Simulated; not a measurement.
# How HfS stores the work of compression

Method: DFT PBE, scalar-relativistic, plane waves, PAW. (420 eV cutoff, 15×15×12 k-mesh, Gaussian smearing of 0.10 eV, no spin polarisation)

Starting point, cell and atoms relaxed:

```
Hf S
1.0
     3.39806    0.00000    0.00000
    -1.69903    2.94281    0.00000
     0.00000    0.00000    3.45186
Hf S
1 1
Direct
  0.00000 0.00000 0.00000
  0.66667 0.33333 0.50000
```

Cell and atoms were relaxed at each target pressure within the start's symmetry (P-6m2), at zero temperature; other phases can be more stable under pressure. H = E + PV with P the target; E is the free energy at the smearing used, whose derivative the pressure is, per atom and counted from zero pressure. The mesh named is that at zero pressure; some other pressures ran on another.

Spin–orbit coupling is left out, which can shift energies with elements as heavy as these.

```csv
P (GPa),V (Å³/atom),E − E0 (meV),H − H0 (meV)
0,17.259,0.0,0.0
3,16.928,3.0,320.0
8,16.438,19.8,840.5
15,15.863,60.8,1545.8
30,14.888,195.4,2983.0
60,13.532,567.3,5634.8
```

Question: Thermodynamics gives dH/dP = V along a relaxed path. Integrate V over P by the trapezoid rule and compare with the computed enthalpies.

Answer: With 1 eV/Å³ = 160.22 GPa, each step adds the mean volume times ΔP / 160.22:
```
P (GPa)  ∫V dP (meV) H − H0 (meV) difference (meV)
      3        320.1         320.0               0.1
      8        840.7         840.5               0.2
     15       1546.3        1545.8               0.5
     30       2985.8        2983.0               2.8
     60       5646.4        5634.8              11.6
```

V(P) curves upward, so the trapezoid rule runs high; integrating a smooth curve through the same points puts that excess at about 11.8 meV at 60 GPa, against the 11.6 meV found.

Question: At 60 GPa, how much of the enthalpy change is stored energy and how much is the PV term?

Answer: E rises by 567 meV/atom and PV is 60 × 13.532 / 160.22 = 5067 meV/atom, so PV makes 90 % of ΔH. So between rival structures at high pressure a small difference in volume can outweigh the difference in energy: 1 % of this volume is worth 50.7 meV/atom at this pressure.

Question: What bulk modulus do the lowest pressures give, and how is the compression shared among the axes?

Answer: From the pressures that the runs reached, -3.01 GPa (17.627 Å³) and 3.00 GPa (16.928 Å³), B = −ΔP/Δln V = 6.01 / 0.0404 = 149 GPa, a mean over that range. The linear compressibilities −Δln(length)/ΔP are 2.51 along a, 2.51 along b, 1.70 along c (in TPa⁻¹). With fixed angles they add up to 1/B: 6.72 against 6.73. Softest: a and b, at 37 % of the volume change per axis.

Compression stores little energy at first because the relaxed cell sits at an energy minimum: the internal energy grows roughly as the square of the pressure, whereas the PV term is linear from the start. The stored share of the enthalpy therefore rises with pressure, yet remains small even at 60 GPa because that pressure is still well below the scale set by the bulk modulus and its increase on compression. The volume lost per unit pressure falls steadily, as expected when shortened Hf–S contacts meet growing Pauli repulsion.

The stiffer c axis probably reflects the geometry of the trigonal prisms. Each Hf–S bond has a larger projection on c than its average projection on an in-plane direction, so shortening c compresses the bonds more directly. Metal–metal bonding through the d electrons left on formally divalent Hf may also contribute, but the compressibilities alone cannot separate the two. The close match between integrated volumes and enthalpies shows that the calculation is internally consistent, not that its equation of state is accurate for real HfS.

Cost: 7 of the runs behind this (inputs of 2 atoms) took 55 to 92 s of wall time each (median 62 s), on one thread of AMD EPYC 7571 (where recorded). Of these: PBE cell relaxation, 92 s. Launch command of the longest: `dft run input.yaml --threads 1 --pin off --max-ram 2560MiB --backend cpu --events-out ev --progress --plain --runs-dir out`. Some hosts were shared, and the program was a development build.
